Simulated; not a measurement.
Runs of the program on TiAs. Symmetry: P6_3/mmc, No. 194, hexagonal system. Conventional cell: a = 3.680 Å, b = 3.680 Å, c = 6.024 Å, α = 90.00°, β = 90.00°, γ = 120.00°. Around As (site symmetry -6m2) lie 6 Ti at 2.60 Å. Ti (site symmetry -3m) is surrounded by 6 As at 2.60 Å. The cell is a database's computed one.

```tsv
level	cutoff (eV)	gap on the mesh (eV)	pressure (GPa)	relaxed volume (Å³/atom)
PBEsol	420	none	0.0	(a)
LDA	420	none	0.0	16.63
r2SCAN	500	none	0.0	17.62
RPBE	420	none	0.0	18.20
BLYP	420	none	0.0	(b)
```

Alike in all rows: task relaxation of cell and atoms; potentials or basis built-in PAW; no spin polarisation; cell relaxed; k mesh 8 × 8 × 5; smearing fermi-dirac 0.05 eV.

Q: Fill in the values left out.

A: (a) 17.07; (b) 18.71.

Caveats: the plane-wave basis is chosen anew once the cell has moved, so the energies of steps on either side of that aren't comparable; the PAW data sets come from PBE, with cores solved anew for the run's functional, which leaves a small shift of forces and pressure.

A k mesh can miss the band edges, and the runs leave out spin-orbit coupling on As.

A gap of «none» marks a metal or a gap under the smearing width.

Runs at the PBE level aren't shown here.

Wall time of the runs with 4 atoms in the input: BLYP cell relaxation, 9 s; LDA cell relaxation, 9.2 s; RPBE cell relaxation, 9.6 s; PBEsol cell relaxation, 10 s; r2SCAN cell relaxation, 14 s. They ran on 2 threads of AMD EPYC 7R43 (Zen 3). Each time covers all that its run computed. The hosts were shared with other jobs. The program was a development build.
